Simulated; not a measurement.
BaNi2P2: band structure with PBEsol

Crystal: BaNi2P2.

```
Ba Ni P
1.0
    -1.95475    1.95475    6.04113
     1.95475   -1.95475    6.04113
     1.95475    1.95475   -6.04113
Ba Ni P
1 2 2
Direct
  0.00000 0.00000 0.00000
  0.25000 0.75000 0.50000
  0.75000 0.25000 0.50000
  0.33923 0.33923 0.00000
  0.66077 0.66077 0.00000
```

The cell is a database's computed one.

```yaml
Program: an electronic-structure code
Task: band structure
Functional: PBEsol
Potentials_or_basis: built-in PAW
Cutoff: "420 eV (not typed: the program's choice for these potentials)"
k_mesh: 10 × 10 × 10
Occupations: fermi-dirac, width 0.05 eV
Spin: collinear spin, ferromagnetic start
Starting_moments: "[0.0, 1.0, 1.0, 0.0, 0.0] μB"
Path: "[[\"G\", \"X\", \"Y\", \"S\", \"G\", \"Z\", \"S1\", \"N\", \"P\", \"Y1\", \"Z\"], [\"X\", \"P\"]]"
Points_for_each_segment_of_the_path: 14
```

```yaml
Pressure: -3.0 GPa
Largest_force: 0.124 eV/Å
Band_gap_on_the_k_mesh: none (metal or under the smearing width)
Net_moment: 0.00 μB per cell
Absolute_moment: 0.00 μB per cell
```

Forces on the atoms (eV/Å):
```
Ba   0.000  0.000  0.000
Ni   0.000  0.000  0.000
Ni   0.000  0.000  0.000
P    0.000  0.000  0.124
P    0.000  0.000 -0.124
```

Stress tensor (GPa, compression positive):
```
-2.89  0.00  0.00
 0.00 -2.89  0.00
 0.00  0.00 -3.27
```

Levels at the corners of the path, in eV from the Fermi level:
Spin up:
| point | band 24 | band 25 | band 26 | band 27 | band 28 | band 29 | band 30 | band 31 | band 32 | band 33 |
| --- | --- | --- | --- | --- | --- | --- | --- | --- | --- | --- |
| Γ | -1.66 | -1.35 | -1.35 | -1.07 | 0.41 | 1.85 | 1.85 | 2.51 | 2.87 | 3.53 |
| X | -1.90 | -1.90 | -1.83 | -1.58 | -1.07 | -0.84 | -0.77 | 3.13 | 3.74 | 5.28 |
| Y | -2.04 | -1.90 | -1.64 | -1.54 | -1.08 | -0.77 | -0.77 | 3.27 | 3.87 | 5.26 |
| S | -2.33 | -1.96 | -1.52 | 0.12 | 0.29 | 1.02 | 1.07 | 1.68 | 2.86 | 3.47 |
| Γ | -1.66 | -1.35 | -1.35 | -1.07 | 0.41 | 1.85 | 1.85 | 2.51 | 2.87 | 3.53 |
| Z | -1.19 | -1.19 | -1.07 | -0.58 | -0.50 | 0.66 | 1.66 | 1.66 | 2.43 | 3.99 |
| S1 | -2.33 | -1.96 | -1.52 | 0.12 | 0.29 | 1.02 | 1.07 | 1.68 | 2.86 | 3.47 |
| N | -2.37 | -1.81 | -1.77 | 0.30 | 0.39 | 0.53 | 0.88 | 2.21 | 2.95 | 3.46 |
| P | -1.90 | -1.90 | -1.58 | -1.48 | -1.48 | -0.78 | -0.78 | 3.86 | 3.98 | 4.40 |
| Y1 | -2.04 | -1.90 | -1.64 | -1.54 | -1.08 | -0.77 | -0.77 | 3.27 | 3.87 | 5.26 |
| Z | -1.19 | -1.19 | -1.07 | -0.58 | -0.50 | 0.66 | 1.66 | 1.66 | 2.43 | 3.99 |
| X | -1.90 | -1.90 | -1.83 | -1.58 | -1.07 | -0.84 | -0.77 | 3.13 | 3.74 | 5.28 |
| P | -1.90 | -1.90 | -1.58 | -1.48 | -1.48 | -0.78 | -0.78 | 3.86 | 3.98 | 4.40 |
Spin down:
```csv
point,band 24,band 25,band 26,band 27,band 28,band 29,band 30,band 31,band 32,band 33
Γ,-1.66,-1.35,-1.35,-1.07,0.41,1.85,1.85,2.51,2.87,3.53
X,-1.90,-1.90,-1.83,-1.58,-1.07,-0.84,-0.77,3.13,3.74,5.28
Y,-2.04,-1.90,-1.64,-1.54,-1.08,-0.77,-0.77,3.27,3.87,5.26
S,-2.33,-1.96,-1.52,0.12,0.29,1.02,1.07,1.68,2.86,3.47
Γ,-1.66,-1.35,-1.35,-1.07,0.41,1.85,1.85,2.51,2.87,3.53
Z,-1.19,-1.19,-1.07,-0.58,-0.50,0.66,1.66,1.66,2.43,3.99
S1,-2.33,-1.96,-1.52,0.12,0.29,1.02,1.07,1.68,2.86,3.47
N,-2.37,-1.81,-1.77,0.30,0.39,0.53,0.88,2.21,2.95,3.46
P,-1.90,-1.90,-1.58,-1.48,-1.48,-0.78,-0.78,3.86,3.98,4.40
Y1,-2.04,-1.90,-1.64,-1.54,-1.08,-0.77,-0.77,3.27,3.87,5.26
Z,-1.19,-1.19,-1.07,-0.58,-0.50,0.66,1.66,1.66,2.43,3.99
X,-1.90,-1.90,-1.83,-1.58,-1.07,-0.84,-0.77,3.13,3.74,5.28
P,-1.90,-1.90,-1.58,-1.48,-1.48,-0.78,-0.78,3.86,3.98,4.40
```

Wall time 30 s on 2 threads of Intel(R) Xeon(R) 6975P-C (Granite Rapids) (shared host), peak memory 0.81 GiB.

Caveat: spin-orbit coupling is left out, which moves the levels of the heavy elements; the PAW data sets come from PBE, with cores solved anew for the run's functional, which leaves a small shift of forces and pressure; the starting moments weren't kept.
